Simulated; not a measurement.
# CuPt: the effect of functional

CuPt:

```
CELL_PARAMETERS angstrom
1.34389 0.77589 4.18709
-1.34389 0.77589 4.18709
0.00000 -1.55179 4.18709
ATOMIC_POSITIONS crystal
Pt 0.50000 0.50000 0.50000
Cu 0.00000 0.00000 0.00000
```

The cell comes from a database or a generator and needn't be the stable form of this composition.

The cell isn't the ideal one: volume scaled by 0.96.

Alike in all runs:

- Program: an electronic-structure code
- Task: single point
- Potentials or basis: built-in PAW
- k mesh: 11 × 11 × 11
- Occupations: fermi-dirac, width 0.05 eV
- Spin: no spin polarisation

| functional | cutoff | pressure (GPa) |
| --- | --- | --- |
| LDA | 420 eV (not typed: the program's choice for these potentials) | -0.5 |
| PBEsol | 420 eV (not typed: the program's choice for these potentials) | 5.6 |
| r2SCAN | 500 eV (not typed: the program's choice for these potentials) | ? |

**Question.** What does the run with functional r2SCAN give?

**Answer.** Pressure 9.4 GPa.

Caveats: the PAW data sets come from PBE, with cores solved anew for the run's functional, which leaves a small shift of forces and pressure.

Runs at the PBE level aren't shown here.

Wall time of the runs with 2 atoms in the input: PBEsol single point, 4.8 s; LDA single point, 6.3 s; r2SCAN single point, 8 s. They ran on one thread of Intel Xeon at 2.3 GHz. The times give a sense of scale, and aren't a controlled comparison. The hosts were shared, and the program was a development build.
